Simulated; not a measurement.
# Which way does InS + CdSe ⇌ InSe + CdS run?

Plane-wave DFT with scalar-relativistic PAW potentials, cutoff 420 eV, Γ-centred meshes chosen by cell and gap, Gaussian smearing with energies taken to zero width. Every cell was relaxed (cell and atoms) in a run of its own, within the symmetry of its start. Functional: PBE.

Total energies hold large constants for each element; a whole number of eV per atom of each element is taken off below, which cancels in a balanced reaction.

```csv
compound,lowest structure computed,structures tried,V (Å³/atom),gap on mesh (eV),"E (eV per formula unit, common shift removed)"
InS,Pnnm,6,26.08,1.50,-0.9355
CdSe,F-43m,5,29.75,0.49,-1.7968
InSe,P6_3/mmc,7,33.32,0.70,-0.9757
CdS,P6_3mc,8,26.05,1.11,-1.8301
```

Q: Work out the reaction energy at 0 K.

A: ΔE = E(InSe) + E(CdS) − E(InS) − E(CdSe) = -0.073 eV, or -7.1 kJ per mole of reaction (-18.4 meV/atom). The right side is lower: In takes Se and Cd takes S. All four are computed as solids; where they are solids at ordinary conditions entropy changes little. A lower structure that wasn't tried would shift the value, and mixed crystals may lie lower than either side. This functional puts CdSe lowest in F-43m, which isn't its usual phase at room temperature.

Each cell of InSe holds layers, and where no dispersion correction was added their binding is poorly described.

Timing: 4 timed runs behind this (PBE cell relaxation; inputs of 2 to 8 atoms) took 4 s to 8.6 min of wall time each, on 1 to 4 threads of various AMD EPYC and Arm Neoverse processors. Launch command of the longest: `dft run input.yaml --threads 1 --pin off --max-ram 2560MiB --backend cpu --events-out ev --progress --plain --runs-dir out`. The hosts were shared, and the program was a development build.
